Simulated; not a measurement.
# What a change of settings does to a run on TiRh

The cell is COD entry 1523124, as deposited and not checked against the literature; nothing was relaxed. The listed cell was then made from it by scaling, straining or moving an atom.

First run: DFT, PBE, PAW with the program's default frozen-core files, scalar-relativistic.

Command: `dft run input.yaml --threads 1 --pin off --max-ram 2048MiB --backend cpu --events-out ev --progress --plain --runs-dir out` The run took 6.5 s on 1 thread of Arm Neoverse V1, with other jobs on the host, peak memory 0.4 GiB.

```yaml
crystal:
  lattice:
    - [3.0183358033, 0.0, 0.0]
    - [0.0, 3.0183358033, 0.0]
    - [0.0, 0.0, 3.283]
  atoms:
    - { symbol: Ti, position: [0.5, 0.5, 0.5] }
    - { symbol: Rh, position: [0.0, 0.0, 0.0] }
kpoints:
  mp_grid: { grid: [11, 11, 10] }
scf:
  occupations: { method: fermi_dirac, width: 0.05 }
hamiltonian:
  xc: pbe
  pseudopotentials: { kind: paw }
output:
  forces: true
  stress: true
  eigenvalues: true
  efg: { contact_densities: true }
```

Result: converged; pressure 0.72 GPa; 6 SCF iterations.

Spin polarisation is left out, and whether a magnetic state lies lower isn't shown here.

The input is then changed:

```diff
@@ -11,6 +11,7 @@
 scf:
   occupations: { method: fermi_dirac, width: 0.05 }
+  initial_density: { chi_scale: 0.3 }
 hamiltonian:
-  xc: pbe
+  xc: rpbe
   pseudopotentials: { kind: paw }
 output:
```

Predict the outcome of the changed run.

It converged; pressure 4.73 GPa; 10 SCF iterations.

The results part of its log:

```
SCF 1 converged in 10 iterations: F = -8915.862119 eV  dr2 = 2.05e-9
  greatest PAW one-centre occupation: 1.000 electrons in one spin orbital (limit 2), on the Rh atom at site 1 (counted from 0), in its partial waves of l = 0
SCF converged after 10 iterations
Free energy (F): -8915.862119 eV
Harris-Foulkes:  -8915.862119 eV  (|F-HF|=1.06e-9)
Internal energy: -8915.839365 eV  (E = F + TS)
E sigma→0 (E₀):  -8915.850742 eV
Entropy (-TS):   -0.022755 eV (-11.377 meV/atom)
Fermi energy:    18.646252 eV
--- Per-component energies (eV) ---
  E_band       = -257.480782
  E_kinetic    = 846.700514
  E_local      = -2473.743267  (includes V_loc(G=0)·N_el)
  E_nonlocal   = 359.526926
  E_hartree    = 926.090823
  E_xc         = -320.853437
  E_vxc        = -401.878479  (∫ρ·V_xc dr)
  E_paw        = -4645.596803  (= ΣΔE_a)
  E_vpaw       = -440.271335  (= ΣTr[D̂ρ^β])
  E_aug_tail   = 0.001031  (compensation charges beyond the density's cutoff)
  E_ewald      = -3607.808771
  E_core_change = -0.156381  (= ΣΔE_core)
  E_smearing   = -0.022755  (= −TS)
  E_closure    = -0.000000  (closes the sum)
  Σ components = -8915.862119   (vs F -8915.862119, Δ=0.00e0)
--- Forces (eV/Å), atoms counted from 1 ---
  atom   1  Ti     0.00000000     0.00000000     0.00000000
  atom   2  Rh    -0.00000000     0.00000000     0.00000000
  max |Σ_I F_I| component: 5.01e-29 eV/Å
--- Stress (GPa, compression-positive) ---
        3.224413       0.000000       0.000000
        0.000000       3.224413       0.000000
        0.000000       0.000000       7.743814
  P = ⅓ Tr σ = 4.7309 GPa (47.309 kbar)
--- PAW observables at the nuclei: V_zz in 10²¹ V/m², potentials from the cell's mean, atoms counted from 1 ---
  atom   1  Ti V_zz =    -0.365460   η = 0.0000   by run symmetry: allowed
            electrostatic potential = -2536.553395 V   contact ρ = 56831.070696 e/Å³
  atom   2  Rh V_zz =    +0.780540   η = 0.0000   by run symmetry: allowed
            electrostatic potential = -7024.797599 V   contact ρ = 790304.532382 e/Å³
--- Band table (eV; the first three rows and the last of 126) ---
  k-point 0: bands = ["-60.2628", "-39.0181", "-28.1270", "-28.1229", "-28.1229", "-15.1372", "-15.0606", "-15.0606", "11.1673", "13.4224", "13.5054", "16.1721", "16.1721", "16.6720", "19.0583", "19.7524", "21.0934", "21.1676", "21.1676"]
  k-point 1: bands = ["-60.2625", "-39.0176", "-28.1306", "-28.1224", "-28.1224", "-15.1499", "-15.0608", "-15.0608", "11.3410", "13.5279", "13.5773", "16.1735", "16.1735", "16.7097", "18.9210", "19.7466", "20.9337", "20.9337", "21.0319"]
  k-point 2: bands = ["-60.2619", "-39.0162", "-28.1398", "-28.1210", "-28.1210", "-15.1830", "-15.0613", "-15.0613", "11.8375", "13.7821", "13.8181", "16.1820", "16.1820", "16.8133", "18.5487", "19.6911", "20.3955", "20.3955", "20.8666"]
  k-point 125: bands = ["-60.2440", "-38.9591", "-28.2229", "-28.2226", "-28.1483", "-15.2824", "-15.2816", "-15.2132", "14.4161", "14.6699", "14.7180", "16.7086", "16.8246", "16.8948", "17.6780", "18.2292", "20.8796", "21.2341", "26.5261"]
```
